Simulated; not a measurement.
**NaInP₂O₇: gradients before and after relaxing the atoms**

Start: a refined structure from the COD.

Space group P2_1/c (No. 14); a = 7.5003, b = 8.1774, c = 9.8350 Å, β = 112.14°.

```
site  Wyckoff  site symmetry       x       y       z
  Na       4e              1  0.2825  0.0194  0.2869
  In       4e              1  0.7443  0.9953  0.2500
  P9       4e              1  0.6731  0.2165  0.9539
 P13       4e              1  0.9264  0.7521  0.5401
 O17       4e              1  0.0281  0.0896  0.3720
 O21       4e              1  0.8200  0.7776  0.3766
 O25       4e              1  0.6257  0.1095  0.3954
 O29       4e              1  0.8266  0.8709  0.0992
 O33       4e              1  0.5401  0.0902  0.8552
 O37       4e              1  0.6964  0.2106  0.1133
 O41       4e              1  0.8720  0.1660  0.9383
```

One atom of each set is listed.

The numbers come from a DFT calculation (PBE, plane waves and PAW, scalar-relativistic, 420 eV cutoff, Γ-centred 3×3×3 k-points, Fermi–Dirac smearing 0.02 eV).

The largest force at the start is 0.80 eV/Å. Relaxing the ions at fixed cell moves them by 0.076 Å at most (atom 32, O) and 0.051 Å rms.

| site | moved (Å) | first shell before | first shell after | V_zz before (10²¹ V/m²) | η before |
| --- | --- | --- | --- | --- | --- |
| Na | 0.030 | 6 O at 2.42–2.69 Å | 6 O at 2.41–2.61 Å | -0.96 | 0.34 |
| In | 0.027 | 6 O at 2.07–2.16 Å | 6 O at 2.10–2.18 Å | 0.62 | 0.99 |
| P9 | 0.035 | 4 O at 1.51–1.61 Å | 4 O at 1.52–1.63 Å | 5.65 | 0.18 |
| P13 | 0.033 | 4 O at 1.50–1.61 Å | 4 O at 1.51–1.62 Å | 5.54 | 0.16 |
| O17 | 0.063 | 1 P at 1.52 Å, 1 In at 2.15 Å; also 1 Na at 2.42 Å | 1 P at 1.54 Å, 1 In at 2.18 Å, 1 Na at 2.41 Å | 9.02 | 0.68 |
| O21 | 0.068 | 1 P at 1.52 Å, 1 In at 2.12 Å, angle 131°; also 1 Na at 2.59 Å | 1 P at 1.53 Å, 1 In at 2.14 Å, angle 128°; also 1 Na at 2.54 Å | 9.19 | 0.45 |
| O29 | 0.076 | 1 P at 1.50 Å, 1 In at 2.07 Å, angle 159° | 1 P at 1.51 Å, 1 In at 2.10 Å, angle 156° | 10.79 | 0.13 |
| O33 | 0.040 | 1 P at 1.51 Å, 1 In at 2.11 Å, angle 148°; also 1 Na at 2.43 Å | 1 P at 1.52 Å, 1 In at 2.13 Å; also 1 Na at 2.44 Å | 10.36 | 0.27 |
| O37 | 0.070 | 1 P at 1.51 Å, 1 In at 2.16 Å, angle 127°; also 1 Na at 2.69 Å | 1 P at 1.53 Å, 1 In at 2.18 Å, angle 124°; also 1 Na at 2.61 Å | 9.00 | 0.40 |
| O41 | 0.027 | 2 P at 1.61 Å, angle 137° | 2 P at 1.62–1.63 Å, angle 137° | 13.08 | 0.38 |

**Question.** How do the gradients change?

**Answer.** 

| site | V_zz after | η after | change of V_zz |
| --- | --- | --- | --- |
| Na | -0.85 | 0.47 | +0.11 |
| In | 1.08 | 0.86 | +0.46 |
| P9 | 5.64 | 0.13 | -0.01 |
| P13 | 5.44 | 0.15 | -0.10 |
| O17 | 9.36 | 0.67 | +0.34 |
| O21 | 9.24 | 0.52 | +0.05 |
| O29 | 10.97 | 0.09 | +0.18 |
| O33 | 10.69 | 0.23 | +0.33 |
| O37 | 9.30 | 0.42 | +0.30 |
| O41 | 13.27 | 0.41 | +0.19 |

The largest change of V_zz is on In, from 0.62 to 1.08. The whole tensor moves most on O33, by 0.79 along its most changed direction. In per cent, |V_zz| changes by -11 on Na, +76 on In, -2 to 0 on P, +1 to +4 on O (all sites that start above 0.5). The table leaves out 1 of the 11 sites, with |V_zz| up to 8.87; their tensors move by 0.54 at most along any direction. The statements above cover all sites.

Without spin–orbit coupling (the program notes it for In) the gradients can shift by some per cent, and by up to a factor of two, as the program warns.

Of two timed runs behind this (inputs of 44 atoms), the shorter took 81 s of wall time and the longer 7.2 min, on 4 threads of Arm Neoverse N1. Launch command: `dft run input.yaml --threads 4 --pin off --max-ram 8192MiB --backend cpu --events-out ev --progress --plain --runs-dir out`. The hosts were shared with other jobs. The program was a development build.
